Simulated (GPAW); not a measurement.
# Sn2Ir (Fm-3m) in GPAW: convergence with plane-wave cutoff (eV)

Aim: find how far plane-wave cutoff (eV) must go before the results for Sn2Ir settle, at PBEsol. This setting moves, with any that are tied to it; all else stays.

All numbers are computed with GPAW 26.7.0; they aren't measurements. Logs are shortened: lines on timing, memory, paths and dates and some standing lists are left out, and cuts for length are marked. The log counts tension as positive stress, the text compression.

## 1. The structure

The structure is cubic, space group Fm-3m (No. 225). Conventional cell: a = 6.338 Å, b = 6.338 Å, c = 6.338 Å, α = 90.00°, β = 90.00°, γ = 90.00°. Ir (site symmetry m-3m) is surrounded by 8 Sn at 2.74 Å. Sn (site symmetry -43m) has 4 Ir at 2.74 Å as nearest neighbours.

## 2. With plane-wave cutoff (eV) 200

File run.py:

```python
from ase import Atoms
from ase.dft.bandgap import bandgap
from ase.io import write
from ase.units import GPa
from gpaw import GPAW, PW, setup_paths

setup_paths.insert(0, '.')

atoms = Atoms(['Ir', 'Sn', 'Sn'],
              cell=[[0.0, 3.169, 3.169],
                    [3.169, 0.0, 3.169],
                    [3.169, 3.169, 0.0]],
              scaled_positions=[[0.0, 0.0, 0.0],
                                [0.75, 0.75, 0.75],
                                [0.25, 0.25, 0.25]],
              pbc=True)

calc = GPAW(mode=PW(200),
            xc='PBEsol',
            kpts={'size': (6, 6, 6), 'gamma': True},
            occupations={'name': 'fermi-dirac', 'width': 0.05},
            nbands=36,
            convergence={'density': 1e-05, 'energy': 1e-05},
            maxiter=100,
            txt='gpaw.txt')
atoms.calc = calc
energy = atoms.get_potential_energy()
forces = atoms.get_forces()
stress = atoms.get_stress()
calc.write('gs.gpw')
write('result.traj', atoms)
print(f'Energy: {energy:.6f} eV')
print('Forces (eV/A):')
print(forces.round(4))
print('Stress (GPa):', (stress / GPa).round(3))
print('Fermi level:', round(calc.get_fermi_level(), 4), 'eV')
print(f'Gap: {bandgap(calc)[0]:.4f} eV, direct: {bandgap(calc, direct=True)[0]:.4f} eV')
```

Potentials or basis: PAW data sets generated in the run's folder for this functional, pw.

The run is started by

```bash
$ gpaw-setup -f PBEsol Ir Sn
$ OMP_NUM_THREADS=1 python run.py
```

gpaw.txt:

```text
__  _  _
 | _ |_)|_||  |
 |__||  | ||/\| - 26.7.0

Input parameters:
  mode=PW(ecut=200.0),
  convergence={'density': 1e-05, 'energy': 1e-05},
  kpts=MonkhorstPack(size=(6, 6, 6), gamma=True),
  maxiter=100,
  nbands=36,
  occupations=Occupations(name='fermi-dirac', width=0.05),
  xc=XC(name='PBEsol')

Diagonalizing LCAO Hamiltonian
Converting LCAO to pw mode

                      Sn

            Sn

       Ir

Atoms  # Å, Bohr magnetons
|   | symbol |        x |        y |        z |    initial magnetic moments |
|---|--------|----------|----------|----------|-----------------------------|
| 0 |     Ir | 0.000000 | 0.000000 | 0.000000 | ( 0.0000,  0.0000,  0.0000) |
| 1 |     Sn | 4.753500 | 4.753500 | 4.753500 | ( 0.0000,  0.0000,  0.0000) |
| 2 |     Sn | 1.584500 | 1.584500 | 1.584500 | ( 0.0000,  0.0000,  0.0000) |

Unit cell  # Å
| periodic |        x |        y |        z |  lengths |    angles |
|----------|----------|----------|----------|----------|-----------|
|      yes | 0.000000 | 3.169000 | 3.169000 | 4.481643 | 60.000000 |
|      yes | 3.169000 | 0.000000 | 3.169000 | 4.481643 | 60.000000 |
|      yes | 3.169000 | 3.169000 | 0.000000 | 4.481643 | 60.000000 |

Number of symmetries: 48
Symmetry operations  # r_c * U_cc + t_c -> r_c
|    | kind |            matrix            |
|----|------|------------------------------|
|  0 |  σ   |  1, 0, 0,  1, 0,-1,  1,-1, 0 |
|  1 |  C2  |  1, 0, 0,  1,-1, 0,  1, 0,-1 |
|  2 |  E   |  1, 0, 0,  0, 1, 0,  0, 0, 1 |
|  3 |  σ   |  1, 0, 0,  0, 0, 1,  0, 1, 0 |
|  4 |  C4  |  1, 0,-1,  1, 0, 0,  1,-1, 0 |
|  5 |  S6  |  1, 0,-1,  1,-1, 0,  1, 0, 0 |
|  6 |  σ   |  1, 0,-1,  0, 1,-1,  0, 0,-1 |
|  7 |  C3  |  1, 0,-1,  0, 0,-1,  0, 1,-1 |
|  8 |  S6  |  1,-1, 0,  1, 0, 0,  1, 0,-1 |
|  9 |  C4  |  1,-1, 0,  1, 0,-1,  1, 0, 0 |
| 10 |  C3  |  1,-1, 0,  0,-1, 1,  0,-1, 0 |
| 11 |  σ   |  1,-1, 0,  0,-1, 0,  0,-1, 1 |
| 12 |  σ   |  0, 1, 0,  1, 0, 0,  0, 0, 1 |
| 13 |  C4  |  0, 1, 0,  0, 1,-1, -1, 1, 0 |
| 14 |  C3  |  0, 1, 0,  0, 0, 1,  1, 0, 0 |
| 15 |  S6  |  0, 1, 0, -1, 1, 0,  0, 1,-1 |
| 16 |  C2  |  0, 1,-1,  1, 0,-1,  0, 0,-1 |
| 17 |  σ   |  0, 1,-1,  0, 1, 0, -1, 1, 0 |
| 18 |  S4  |  0, 1,-1,  0, 0,-1,  1, 0,-1 |
| 19 |  C4  |  0, 1,-1, -1, 1, 0,  0, 1, 0 |
| 20 |  C3  |  0, 0, 1,  1, 0, 0,  0, 1, 0 |
| 21 |  σ   |  0, 0, 1,  0, 1, 0,  1, 0, 0 |
| 22 |  S6  |  0, 0, 1,  0,-1, 1, -1, 0, 1 |
| 23 |  C4  |  0, 0, 1, -1, 0, 1,  0,-1, 1 |
| 24 |  S4  |  0, 0,-1,  1, 0,-1,  0, 1,-1 |
| 25 |  C3  |  0, 0,-1,  0, 1,-1,  1, 0,-1 |
| 26 |  C2  |  0, 0,-1,  0,-1, 0, -1, 0, 0 |
| 27 |  S6  |  0, 0,-1, -1, 0, 0,  0,-1, 0 |
| 28 |  S4  |  0,-1, 1,  1,-1, 0,  0,-1, 0 |
| 29 |  C4  |  0,-1, 1,  0, 0, 1, -1, 0, 1 |
| 30 |  C2  |  0,-1, 1,  0,-1, 0,  1,-1, 0 |
| 31 |  σ   |  0,-1, 1, -1, 0, 1,  0, 0, 1 |
| 32 |  C3  |  0,-1, 0,  1,-1, 0,  0,-1, 1 |
| 33 |  S6  |  0,-1, 0,  0, 0,-1, -1, 0, 0 |
| 34 |  S4  |  0,-1, 0,  0,-1, 1,  1,-1, 0 |
| 35 |  C2  |  0,-1, 0, -1, 0, 0,  0, 0,-1 |
| 36 |  C2  | -1, 1, 0,  0, 1, 0,  0, 1,-1 |
| 37 |  S6  | -1, 1, 0,  0, 1,-1,  0, 1, 0 |
| 38 |  S4  | -1, 1, 0, -1, 0, 1, -1, 0, 0 |
| 39 |  C3  | -1, 1, 0, -1, 0, 0, -1, 0, 1 |
| 40 |  S6  | -1, 0, 1,  0, 0, 1,  0,-1, 1 |
| 41 |  C2  | -1, 0, 1,  0,-1, 1,  0, 0, 1 |
| 42 |  C3  | -1, 0, 1, -1, 1, 0, -1, 0, 0 |
| 43 |  S4  | -1, 0, 1, -1, 0, 0, -1, 1, 0 |
| 44 |  C2  | -1, 0, 0,  0, 0,-1,  0,-1, 0 |
| 45 |  i   | -1, 0, 0,  0,-1, 0,  0, 0,-1 |
| 46 |  σ   | -1, 0, 0, -1, 1, 0, -1, 0, 1 |
| 47 |  C2  | -1, 0, 0, -1, 0, 1, -1, 1, 0 |

BZ-sampling:
  Number of BZ points: 216
  Number of IBZ points: 16

  Monkhorst-Pack size: [6, 6, 6]
  Monkhorst-Pack shift: [0.08333333333333333, 0.08333333333333333, 0.08333333333333333]

K-points  # in reciprocal-cell coordinates
|     |                                coordinates |     weight |
|-----|--------------------------------------------|------------|
|   0 | (  0.00000000,   0.00000000,   0.00000000) | 0.00462963 |
|   1 | (  0.16666667,   0.16666667,   0.00000000) | 0.02777778 |
|   2 | (  0.16666667,   0.16666667,   0.16666667) | 0.03703704 |
|   3 | (  0.33333333,   0.16666667,   0.16666667) | 0.05555556 |
|   4 | (  0.33333333,   0.33333333,  -0.33333333) | 0.05555556 |
|   5 | (  0.33333333,   0.33333333,   0.00000000) | 0.02777778 |
|   6 | (  0.33333333,   0.33333333,   0.16666667) | 0.11111111 |
|   7 | (  0.33333333,   0.33333333,   0.33333333) | 0.03703704 |
|   8 | (  0.50000000,   0.33333333,  -0.33333333) | 0.11111111 |
|   9 | (  0.50000000,   0.33333333,  -0.16666667) | 0.05555556 |
| ... |                                            |            |
|  15 | (  0.50000000,   0.50000000,   0.50000000) | 0.01851852 |

Plane wave coefficients: 419
Cutoff: 200.0 eV

Spin-components: 1 (collinear spins)
Bands:           36
Projectors:      18
Spin-degeneracy: 2
Datatype:        complex128

Parallelization:
  kpt:    1
  domain: 1
  band:   1

Density:
  Valence electrons: 43.0
  Components: 1
  Grid points: [15 15 15]
  Charge: 0.0  # |e|

Potential:
  Grid points: [15 15 15]

species:
  Ir:
    name:    Iridium
    Z:       77.0
    valence: 15
    core:    62
    charge:  0.0  # [|e|]
    compensation charges:
      type: gauss
      rc: 0.40  # [Å]
      lmax: 2
    cutoffs:
      filter: 2.40  # [Å]
      core: 2.36  # [Å]
    projectors
    | kind |    occ | energy [eV] | rcut [Å] |
    |------|--------|-------------|----------|
    |   6s |  2.000 |      -6.350 |    1.296 |
    |   5p |  6.000 |     -54.763 |    1.328 |
    |   6p |  0.000 |      -1.184 |    1.328 |
    |   5d |  7.000 |      -7.197 |    1.286 |
    |    s |        |      20.861 |    1.296 |
    |    d |        |      20.014 |    1.286 |

    Using partial waves for Ir as LCAO basis

  Sn:
    name:    Tin
    Z:       50.0
    valence: 14
    core:    36
    charge:  0.0  # [|e|]
    compensation charges:
      type: gauss
      rc: 0.38  # [Å]
      lmax: 2
    cutoffs:
      filter: 2.23  # [Å]
      core: 2.35  # [Å]
    projectors
    | kind |    occ | energy [eV] | rcut [Å] |
    |------|--------|-------------|----------|
    |   5s |  2.000 |     -10.584 |    1.201 |
    |   5p |  2.000 |      -3.711 |    1.270 |
    |   4d | 10.000 |     -25.798 |    1.185 |
    |    s |        |      16.628 |    1.201 |
    |    p |        |      23.501 |    1.270 |
    |    d |        |       1.413 |    1.185 |

    Using partial waves for Sn as LCAO basis

Reference energy: -820219.688512  # eV

eigensolver:
  PPCG
  Converge bands: occupied
  niter=2

density mixing:
  MSR1-Mixer
  Pratt-step length: 0.05
  Maximum mixing coefficient: 0.75
  Old densities: 10
  SVD Regularization: 0.005
  Good broyden scale: 1.0
  Trust region scale: 1.0
  Backstep threshold: 4.0
  History deletion threshold: 6.0
  Fourier metric: weight=20.0, sigma=0.015

occupation numbers:
  Fermi-Dirac:
    width: 0.0500  # eV

poisson solver:
  ecut: 1600.0  # eV

xc functional:
  name: PBEsol with 2 nearest neighbor stencil

convergence criteria:
- Maximum integral of absolute [dens]ity change: 1e-05 electrons / valence electron
- Maximum [total energy] change in last 3 cyles: 1e-05 eV / valence electron
- Maximum integral of absolute [eigenst]ate change: 4e-08 eV^2 / valence electron
maximum number of iterations: 100

SCF iterations
|iter     | |      energy | eigst |  dens |
|---------|-|-------------|-------|-------|
|iter:   1| |  -18.214682 | -0.27 |       |
|iter:   2| |  -18.047309 | -2.22 | -1.28 |
|iter:   3| |  -17.615779 | -2.53 | -1.33 |
|iter:   4| |  -17.561613 | -3.49 | -1.60 |
|iter:   5| |  -17.557946 | -3.74 | -1.93 |
|iter:   6| |  -17.558606 | -4.72 | -2.63 |
|iter:   7| |  -17.558656 | -5.62 | -3.14 |
|iter:   8| |  -17.558657c| -7.70c| -4.13 |
|iter:   9| |  -17.558658c| -7.97c| -4.73 |
|iter:  10| |  -17.558658c| -8.53c| -5.58c|

Converged in 10 steps
Energy contributions relative to reference atoms: (reference = -820219.688512)

Energy contributions:
  Kinetic:          54.639207
  Coulomb:         -49.132493
  Zero:              1.523575
  External:          0.000000
  Xc:              -24.581003
  Entropy:          -0.015887
  Spinorbit:         0.000000
  ----------------------------
  Free energy:     -17.566602
  Extrapolated:    -17.558658

dipole moment: (-22.839093, -22.839093, -22.839093)  # |e|*Ang

Fermi level: 9.190
Eigenvalues  # (at kpt = [0.000, 0.000, 0.000])
| band index |      eig [eV] | occ [0-2] |
|------------|---------------|-----------|
|          0 |       -39.386 |     2.000 |
|        ... |               |           |
|         12 |       -11.699 |     2.000 |
|         13 |        -2.423 |     2.000 |
|         14 |         4.745 |     2.000 |
|         15 |         4.745 |     2.000 |
|         16 |         4.745 |     2.000 |
|         17 |         6.947 |     2.000 |
[... 8 lines left out ...]
|         26 |        13.726 |     0.000 |
|         27 |        13.726 |     0.000 |
|        ... |               |           |
|         35 |        26.263 |     0.000 |

No gap
No difference between direct/indirect transitions

Forces  # eV/Ang
|        x |        y |        z |
|----------|----------|----------|
|  0.00000 |  0.00000 |  0.00000 |  # Ir   0
| -0.00000 | -0.00000 | -0.00000 |  # Sn   1
|  0.00000 |  0.00000 |  0.00000 |  # Sn   2

Stress tensor  # eV/Ang^3
|         x |         y |         z |
|-----------|-----------|-----------|
|  0.071303 |  0.000000 | -0.000000 |
|  0.000000 |  0.071303 | -0.000000 |
| -0.000000 | -0.000000 |  0.071303 |

# Writing to gs.gpw (mode='')
```

stdout:

```text
Energy: -17.558658 eV
Forces (eV/A):
[[ 0.  0.  0.]
 [-0. -0. -0.]
 [ 0.  0.  0.]]
Stress (GPa): [11.424 11.424 11.424 -0.    -0.     0.   ]
Fermi level: 9.1896 eV
Gap: 0.0000 eV, direct: 0.0000 eV
```

It took 13 s on 1 thread of Arm Neoverse V1, shared host; peak memory 0.13 GiB.

What came out:

```
Free energy            : -17.5666 eV
Pressure               : -11.4 GPa
Band gap on the k mesh : none (metal or under the smearing width)
```

## 3. With plane-wave cutoff (eV) 250

run.py, as its differences from that of step 2:

```diff
@@ -17,3 +17,3 @@
 
-calc = GPAW(mode=PW(200),
+calc = GPAW(mode=PW(250),
             xc='PBEsol',
```

Potentials or basis: PAW data sets generated in the run's folder for this functional, pw.

The run is started by

```bash
$ gpaw-setup -f PBEsol Ir Sn
$ OMP_NUM_THREADS=1 python run.py
```

Wall time 17 s (1 thread of Arm Neoverse V1, shared host); peak memory 0.14 GiB.

Results:

```yaml
Free_energy: -18.1588 eV
Pressure: -3.7 GPa
Band_gap_on_the_k_mesh: none (metal or under the smearing width)
```

## 4. With plane-wave cutoff (eV) 300

run.py, as its differences from that of step 3:

```diff
@@ -17,3 +17,3 @@
 
-calc = GPAW(mode=PW(250),
+calc = GPAW(mode=PW(300),
             xc='PBEsol',
```

The run is started by

```bash
$ gpaw-setup -f PBEsol Ir Sn
$ OMP_NUM_THREADS=1 python run.py
```

Wall time 18 s (1 thread of Arm Neoverse V1, shared host); peak memory 0.14 GiB.

Results:

- Free energy: -18.8085 eV
- Pressure: -7.4 GPa
- Band gap on the k mesh: none (metal or under the smearing width)

## 5. With plane-wave cutoff (eV) 350

run.py, as its differences from that of step 4:

```diff
@@ -17,3 +17,3 @@
 
-calc = GPAW(mode=PW(300),
+calc = GPAW(mode=PW(350),
             xc='PBEsol',
```

The run is started by

```bash
$ gpaw-setup -f PBEsol Ir Sn
$ OMP_NUM_THREADS=1 python run.py
```

It took 18 s on 1 thread of Arm Neoverse V1, shared host; peak memory 0.15 GiB.

Results:

```
Free energy            : -19.4709 eV
Pressure               : -6.6 GPa
Band gap on the k mesh : none (metal or under the smearing width)
```

## 6. With plane-wave cutoff (eV) 400

run.py, as its differences from that of step 5:

```diff
@@ -17,3 +17,3 @@
 
-calc = GPAW(mode=PW(350),
+calc = GPAW(mode=PW(400),
             xc='PBEsol',
```

Potentials or basis: PAW data sets generated in the run's folder for this functional, pw.

The run is started by

```bash
$ gpaw-setup -f PBEsol Ir Sn
$ OMP_NUM_THREADS=1 python run.py
```

Run time: 25 s. Hardware: 1 thread of Arm Neoverse V1, shared host; peak memory 0.15 GiB.

What came out:

```
Free energy            : -19.8912 eV
Pressure               : -4.0 GPa
Band gap on the k mesh : none (metal or under the smearing width)
```

## 7. With plane-wave cutoff (eV) 500

run.py, as its differences from that of step 6:

```diff
@@ -17,3 +17,3 @@
 
-calc = GPAW(mode=PW(400),
+calc = GPAW(mode=PW(500),
             xc='PBEsol',
```

The run is started by

```bash
$ gpaw-setup -f PBEsol Ir Sn
$ OMP_NUM_THREADS=1 python run.py
```

Run time: 28 s. Hardware: 1 thread of Arm Neoverse V1, shared host; peak memory 0.17 GiB.

Results (log left out):

```yaml
Free_energy: -20.1610 eV
Pressure: -0.8 GPa
Band_gap_on_the_k_mesh: none (metal or under the smearing width)
```

## 8. With plane-wave cutoff (eV) 600

run.py, as its differences from that of step 7:

```diff
@@ -17,3 +17,3 @@
 
-calc = GPAW(mode=PW(500),
+calc = GPAW(mode=PW(600),
             xc='PBEsol',
```

The run is started by

```bash
$ gpaw-setup -f PBEsol Ir Sn
$ OMP_NUM_THREADS=1 python run.py
```

Wall time 38 s (1 thread of Arm Neoverse V1, shared host); peak memory 0.19 GiB.

The run converged. Its results:

- Free energy: -20.1905 eV
- Pressure: -0.2 GPa
- Band gap on the k mesh: none (metal or under the smearing width)

## 9. With plane-wave cutoff (eV) 800

run.py, as its differences from that of step 8:

```diff
@@ -17,3 +17,3 @@
 
-calc = GPAW(mode=PW(600),
+calc = GPAW(mode=PW(800),
             xc='PBEsol',
```

Potentials or basis: PAW data sets generated in the run's folder for this functional, pw.

The run is started by

```bash
$ gpaw-setup -f PBEsol Ir Sn
$ OMP_NUM_THREADS=1 python run.py
```

Wall time 50 s (1 thread of Arm Neoverse V1, shared host); peak memory 0.22 GiB.

Results (log left out):

| Item | Value |
| --- | --- |
| Free energy | -20.1928 eV |
| Pressure | -0.1 GPa |
| Band gap on the k mesh | none (metal or under the smearing width) |

## 10. With plane-wave cutoff (eV) 1000

run.py, as its differences from that of step 9:

```diff
@@ -17,3 +17,3 @@
 
-calc = GPAW(mode=PW(800),
+calc = GPAW(mode=PW(1000),
             xc='PBEsol',
```

The run is started by

```bash
$ gpaw-setup -f PBEsol Ir Sn
$ OMP_NUM_THREADS=1 python run.py
```

Run time: 74 s. Hardware: 1 thread of Arm Neoverse V1, shared host; peak memory 0.28 GiB.

Results (log left out):

```
Free energy            : -20.1931 eV
Pressure               : -0.1 GPa
Band gap on the k mesh : none (metal or under the smearing width)
```

## 11. Result

```tsv
plane-wave cutoff (eV)	energy less the tightest run, at zero smearing (meV/atom)	pressure (GPa)	SCF cycles	CPU time (s)	peak memory (GiB)
200	875.47	-11.42	10	13	0.13
250	678.08	-3.70	10	17	0.14
300	461.57	-7.38	10	18	0.14
350	240.74	-6.60	10	18	0.15
400	100.65	-3.99	10	25	0.15
500	10.71	-0.78	10	28	0.17
600	0.86	-0.17	10	38	0.19
800	0.11	-0.13	10	50	0.22
1000	0.00	-0.12	10	74	0.28
```

Against the tightest run, the energy stays within 1 meV/atom from 600 on; the pressure stays within 0.1 GPa from 600 on. The tightest run that finished is the yardstick and may itself not be fully converged.
